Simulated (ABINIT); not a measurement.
The system is AlAs.

```
As Al
1.0
     0.00000    2.83040    2.83040
     2.83040    0.00000    2.83040
     2.83040    2.83040    0.00000
As Al
1 1
Cartesian
  4.2456 4.2456 4.2456
  0.0000 0.0000 0.0000
```

Base run:

* Program: ABINIT 10.8.3 (patched build)
* Functional: AM05
* Potentials or basis: JTH PAW PBE v2.0
* Cutoff: 544 eV
* k mesh: 8 × 8 × 8
* Occupations: fermi-dirac, width 0.05 eV
* Spin: no spin polarisation

Its results: band gap on the k mesh 1.39 eV, indirect (least direct gap 2.02 eV); pressure 0.9 GPa.

Problem. The run is repeated on the same cell with these changes: functional from AM05 to rPW86PBE. What comes out?

Solution. Band gap on the k mesh 1.58 eV, indirect (least direct gap 1.99 eV); pressure 4.6 GPa.

Caveats: the PAW data sets were made with another functional, which shifts forces and pressure a little.

Wall-clock times with 2 atoms in the input: rPW86PBE band structure, 57 s; AM05 band structure, 61 s. They ran on one thread of Arm Neoverse V1. Launch command: `abinit run.abi > log 2>&1`. This isn't a like-for-like benchmark. The hosts were shared, so the times are rough.
